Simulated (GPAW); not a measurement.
Here is a GPAW 26.7.0 calculation.

File run.py:

```python
from ase.filters import FrechetCellFilter
from ase.io import read, write
from ase.optimize import BFGS
from gpaw import GPAW, PW

atoms = read('HfB2.cif')

calc = GPAW(mode=PW(800),
            xc='MGGA_X_R2SCAN+MGGA_C_R2SCAN',
            kpts={'size': (7, 7, 6), 'gamma': True},
            occupations={'name': 'fermi-dirac', 'width': 0.05},
            nbands=20,
            convergence={'density': 1e-06, 'energy': 1e-06, 'eigenstates': 1e-10},
            maxiter=150,
            txt='gpaw.txt')
atoms.calc = calc
opt = BFGS(FrechetCellFilter(atoms), trajectory='relax.traj', logfile='-')
done = opt.run(fmax=0.01, steps=60)
calc.write('gs.gpw')
write('result.traj', atoms)
print('Converged:', done)
print('Cell:', atoms.cell.cellpar().round(4))
print('Volume:', round(atoms.get_volume(), 4))
print(atoms.get_scaled_positions().round(5))
```

Contents of HfB2.cif:

```cif
data_HfB2
_cell_length_a 3.14000000
_cell_length_b 3.14000000
_cell_length_c 3.48000000
_cell_angle_alpha 90.00000000
_cell_angle_beta 90.00000000
_cell_angle_gamma 120.00000000
_space_group_name_H-M_alt 'P6/mmm'
_space_group_name_Hall '-P 6 2'
_space_group_IT_number 191
loop_
_space_group_symop_operation_xyz
'x,y,z'
'-x,-y,-z'
'x-y,x,z'
'-x+y,-x,-z'
'-y,x-y,z'
'y,-x+y,-z'
'-x,-y,z'
'x,y,-z'
'-x+y,-x,z'
'x-y,x,-z'
'y,-x+y,z'
'-y,x-y,-z'
'-y,-x,-z'
'y,x,z'
'-x,-x+y,-z'
'x,x-y,z'
'-x+y,y,-z'
'x-y,-y,z'
'y,x,-z'
'-y,-x,z'
'x,x-y,-z'
'-x,-x+y,z'
'x-y,-y,-z'
'-x+y,y,z'
loop_
_atom_site_label
_atom_site_type_symbol
_atom_site_symmetry_multiplicity
_atom_site_Wyckoff_symbol
_atom_site_fract_x
_atom_site_fract_y
_atom_site_fract_z
_atom_site_occupancy
Hf1 Hf 1 a 0.0000000000 0.0000000000 0.0000000000 1
B1 B 2 d 0.6666666667 0.3333333333 0.5000000000 1
```

Potentials or basis: GPAW PAW data sets (gpaw-data 1.2.1), pw.

Run with:

```bash
$ OMP_NUM_THREADS=1 python run.py
```

Q: Estimate the relaxed cell.

A: a = 3.139 Å, b = 3.139 Å, c = 3.488 Å, α = 90.00°, β = 90.00°, γ = 120.00°.

Q: What does it give for the band gap on the k mesh?

A: None (metal or under the smearing width).

Final structure:
```
Hf B
1.0
     3.13924    0.00000    0.00000
    -1.56962    2.71866    0.00000
     0.00000    0.00000    3.48842
Hf B
1 2
Direct
  0.00000 0.00000 0.00000
  0.66667 0.33333 0.50000
  0.33333 0.66667 0.50000
```

Caveat: the real-space grid changes only in steps as the cell moves. The run has no spin-orbit coupling, so splittings on Hf are missing.

The r2SCAN cell relaxation behind this (3 atoms in its input) took 3.5 min on one thread of Intel Xeon 6975P-C (Granite Rapids). The host was shared, so the time is rough.
